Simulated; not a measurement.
## BP: B vacancy

Level of theory: DFT PBE, scalar-relativistic, plane waves, PAW. Run with 420 eV cutoff, 2×2×2 k-mesh, shifted by half a step, Gaussian smearing of 0.01 eV, collinear spin.

Host crystal, relaxed:

```
B P
1.0
     3.19974    0.00000    0.00000
    -1.59987    2.77106    0.00000
     0.00000    0.00000    5.30562
B P
2 2
Direct
  0.66667 0.33333 0.50038
  0.33333 0.66667 0.00038
  0.66667 0.33333 0.87462
  0.33333 0.66667 0.37462
```

Supercell of 36 atoms, rows in host cell vectors: 1 -1 1; 1 2 1; -2 -1 1. Atoms relax at the host's cell from a start displaced at random by 0.05 Å near the defect, so other minima may exist. The cell is small, so energies carry finite-size errors of tenths of an eV. The host's Kohn–Sham gap is 1.08 eV. Atoms are taken from and returned to the elements' standard states. Charged cells are corrected for image charges with the computed static dielectric tensor (mean 9.2) and aligned with the host's potential at far atoms (alignment terms reach 0.33 eV; the program doubts the alignment in some charges, where it is up to 0.33 eV). No band-filling term is added, and the Fermi level counts from the host's valence band top.

Starting moments were lost in some runs.

Defect: B vacancy at (0.667, 0.333, 0.500) of the host cell.

(1) What is the formation energy of the neutral defect?

(2) Does the neutral defect carry a moment, and how do its surroundings relax?

(3) Charges 0, -1, -2, -3 were computed. Which is stable where in the gap?

## Answers

(1) 3.46 eV.

(2) It changes the cell's moment by 0.50 μB (a fraction, from partly filled bands). The nearest neighbours before are 3 P at 1.96 Å, 1 P at 1.99 Å; after relaxation the atoms near the site are 1 P at 1.95 Å, 3 P at 1.99 Å; the largest move is 0.04 Å.

(3) Among the charges computed the stable one is 0 at the valence band top, changing to -1 at 0.42 eV, changing to -2 at 1.06 eV. In charge -3 the extra carrier would gain by moving to a band edge of the host, so it isn't bound in the gap. In charge 0, -1, -2 the cell has partly filled bands: a level of the defect may be part filled, the carrier may sit in the host's bands, or levels may cross between the k points, so transitions that involve it are doubtful. Levels between neighbouring charges: (0/-1) 0.42 eV, (-1/-2) 1.06 eV, (-2/-3) 1.82 eV.

Run times: 7 of the runs behind this (inputs of 4 to 36 atoms) needed 0.82 s to 2.3 min of wall time each (median 80 s), on 1 to 8 threads of Arm Neoverse V1 (where recorded). Among them: PBE single point (36 atoms), 3.5 s on 4 threads; PBE relaxation (4 runs, 35 atoms), 80 s to 2.3 min each on 4 threads. Launch command of the longest: `dft run input.yaml --threads 4 --pin off --max-ram 10240MiB --backend cpu --events-out ev --progress --plain --runs-dir out`. Each time covers all that its run computed. Some machines were shared, and the program was a development build.
